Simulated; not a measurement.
# La: the effect of functional

Crystal: La.

```xyz
4
Lattice="3.7700 0.0000 0.0000 -1.8850 3.2649 0.0000 0.0000 0.0000 12.1590" Properties=species:S:1:pos:R:3 pbc="T T T"
La    1.8850    1.0883    3.0398
La    0.0000    2.1766    9.1193
La    0.0000    0.0000    6.0795
La    0.0000    0.0000    0.0000
```

Alike in all runs:

```yaml
Program: an electronic-structure code
Task: band structure
Potentials_or_basis: all-electron LAPW, scalar-relativistic
Cutoff: 111 eV (chosen from the basis error)
Basis_error_allowed: 0.002 eV/atom
k_mesh: 8 × 8 × 3
Occupations: fermi-dirac, width 0.05 eV
Spin: no spin polarisation
```

```tsv
functional	pressure (GPa)
PBEsol	-2.3
LDA	?
r2SCAN	-0.1
```

What does the run with functional LDA give?

Pressure -3.6 GPa.

Runs at the PBE level aren't shown here.

Run times: 3 timed runs behind this (inputs of 4 atoms) needed 19 to 30 s of wall time each, on 4 threads of AMD EPYC 7R43 (Zen 3). The hosts were shared, so the times are rough. The program was a development build.
